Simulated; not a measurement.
# YIn: what symmetry allows forces and stress to be

```
CELL_PARAMETERS angstrom
3.81000 0.00000 0.00000
0.00000 3.81000 0.00000
0.00000 0.00000 3.81000
ATOMIC_POSITIONS crystal
Y 0.50000 0.50000 0.50000
In 0.00000 0.09843 0.00000
```

Method: DFT PBE, scalar-relativistic, plane waves, PAW.

Cutoff 420 eV; k points 10×10×10 on the computed 2-atom cell (Γ-centred); Gaussian smearing, width 0.10 eV; no spin polarisation.

This distorted cell has space group P4mm, with 8 operations.

Problem. Without a calculation: in which directions can each atom feel a force?

Solution. A force must be left unchanged by every operation that keeps its atom in place, so it lies in the space that those operations leave fixed. Atoms that the group maps onto each other feel forces of one size.
| atom | site symmetry | operations at the site | equivalent to atom | allowed force (Cartesian) |
| --- | --- | --- | --- | --- |
| Y1 | 4mm | 8 | 1 | along (0.00, 1.00, 0.00) |
| In2 | 4mm | 8 | 2 | along (0.00, 1.00, 0.00) |

That leaves 2 independent force components of 6, tied by 1 condition that the forces sum to zero, so 1 remains. A relaxation in this cell that keeps the symmetry moves the atoms in these directions alone.

Problem. And the stress tensor?

Solution. It must be invariant under the point group, which leaves 2 independent components: yz, xz, xy vanish; xx = zz.

Problem. Do the computed values obey this?

Solution. Yes. Forces (eV/Å):
```
Y1   0.000  1.008  0.000
In2  0.000 -1.008  0.000
```

Stress (GPa, compression positive, xx yy zz yz xz xy): 0.41 -0.94 0.41 0.00 0.00 0.00. The program imposes the same operations on density, forces and stress, so this confirms the analysis and is no independent test of the calculation.

The PBE single point behind this (2 atoms in its input) needed 24 s on one thread (processor not recorded). The program was a development build.
